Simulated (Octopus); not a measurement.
Crystal: RbCl.

```
CELL_PARAMETERS angstrom
3.93597 0.00000 0.00000
0.00000 3.93597 0.00000
0.00000 0.00000 3.93597
ATOMIC_POSITIONS crystal
Rb 0.00000 0.00000 0.00000
Cl 0.50000 0.50000 0.50000
```

Measurements of this composition are mostly on another form, of space group No. 225.

| Item | Value |
| --- | --- |
| Program | Octopus 16.4 |
| Task | single point |
| Functional | PBE |
| Potentials or basis | pseudodojo_pbe (PseudoDojo 0.5, PBE) |
| Grid spacing | 0.141 Å |
| k mesh | 7 × 7 × 7 |
| Occupations | fermi-dirac, width 0.05 eV |
| Spin | no spin polarisation |

On this cell: largest force zero by symmetry; band gap on the k mesh 4.99 eV, indirect (least direct gap 5.06 eV).

The same run follows on a disturbed copy (atoms moved at random, drawn with an rms of 0.05 Å):

```
Rb Cl
1.0
     3.93597    0.00000    0.00000
     0.00000    3.93597    0.00000
     0.00000    0.00000    3.93597
Rb Cl
1 1
Direct
  0.00691 0.01004 0.99409
  0.50768 0.51469 0.51125
```

What changes?

The energy moves by +0.9 meV/atom; largest force 0.061 eV/Å; band gap on the k mesh 4.99 eV, indirect (least direct gap 5.06 eV).

Forces on the atoms (eV/Å):
```
Rb   0.002  0.016  0.059
Cl  -0.002 -0.016 -0.059
```

Caveats: an odd mesh through Γ misses points on the zone boundary, where band edges often lie.

Of two timed runs behind this (PBE single point; inputs of 2 atoms), the shorter took 1.8 min of wall time and the longer 14 min, on one thread of Arm Neoverse V2. Launch command: `OMP_NUM_THREADS=1 octopus > out.log`. The hosts were shared with other jobs, which can slow a run.
